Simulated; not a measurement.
# SnTe: from pressures at one cell to lattice constants

```cif
data_structure
_symmetry_space_group_name_H-M 'Fm-3m'
_symmetry_Int_Tables_number 225
_cell_length_a 6.3130
_cell_length_b 6.3130
_cell_length_c 6.3130
_cell_angle_alpha 90.000
_cell_angle_beta 90.000
_cell_angle_gamma 90.000
_cell_volume 251.60
loop_
_atom_site_label
_atom_site_type_symbol
_atom_site_symmetry_multiplicity
_atom_site_Wyckoff_symbol
_atom_site_fract_x
_atom_site_fract_y
_atom_site_fract_z
_atom_site_occupancy
Sn1 Sn 4 a 0.00000 0.00000 0.00000 1
Te1 Te 4 b 0.50000 0.00000 0.00000 1
```

The runs use the primitive cell with vectors (0.000, 3.156, 3.156), (3.156, 0.000, 3.156), (3.156, 3.156, 0.000) Å, to which the k mesh refers.

The cell is COD entry 9008726, as deposited and not checked against the literature; nothing was relaxed.

Spin–orbit coupling is left out, though it moves levels of the heavy atoms by tenths of an eV or more.

All-electron LAPW, scalar-relativistic.

Settings: a Γ-centred 11×11×11 k mesh, Fermi–Dirac smearing of 0.08 eV, basis error target 0.25 meV/atom, no spin polarisation.

With PBE, a Birch–Murnaghan fit over five volumes gives V0 = 32.91 Å³/atom, B0 = 40.5 GPa and B0′ = 4.41. At the listed cell (31.45 Å³/atom) the functionals give these pressures:

| functional | P (GPa) |
| --- | --- |
| PBE | 2.03 |
| LDA | -1.71 |
| PBEsol | -0.53 |
| r²SCAN | 1.26 |

(1) Taking the stiffness at this cell, B = B0 + B0′P = 49.4 GPa, to hold for all functionals, estimate each one's zero-pressure volume for this shape.

(2) A second LDA run at V/V(cell) = 1.04 gives -3.23 GPa. Use both LDA points to improve its estimate.

(3) A second PBEsol run at V/V(cell) = 1.04 gives -2.13 GPa. Use both PBEsol points to improve its estimate.

Results:

(1) Murnaghan's form from the cell, V0 = V (1 − B0′P/B)^(−1/B0′), gives LDA 30.45, PBEsol 31.12, r²SCAN 32.31 Å³/atom, against 32.91 for PBE; in length, LDA -2.6 %, PBEsol -1.8 %, r²SCAN -0.6 % from PBE. Each functional's own stiffness differs, by 20 to 30 % at times, and the shifts of volume are uncertain by as much.

(2) The mean modulus over that step is −ΔP/Δln V = 39 GPa. A Murnaghan curve with the same B0′ through both points has B0 = 50 GPa and V0 = 30.30 Å³/atom, which replaces the first estimate of 30.45.

(3) The mean modulus over that step is −ΔP/Δln V = 41 GPa. A Murnaghan curve with the same B0′ through both points has B0 = 47 GPa and V0 = 31.09 Å³/atom, which replaces the first estimate of 31.12.

Time and hardware: 18 timed runs behind this (inputs of 2 atoms) took 18 to 46 s of wall time each (median 23 s), on one thread of Arm Neoverse V1 or Intel Xeon Platinum 8259CL (Skylake/Cascade Lake). Launch command of the longest: `dft run input.yaml --threads 1 --pin off --max-ram 2048MiB --backend cpu --events-out ev --progress --plain --runs-dir out`. The hosts were shared, and the program was a development build.
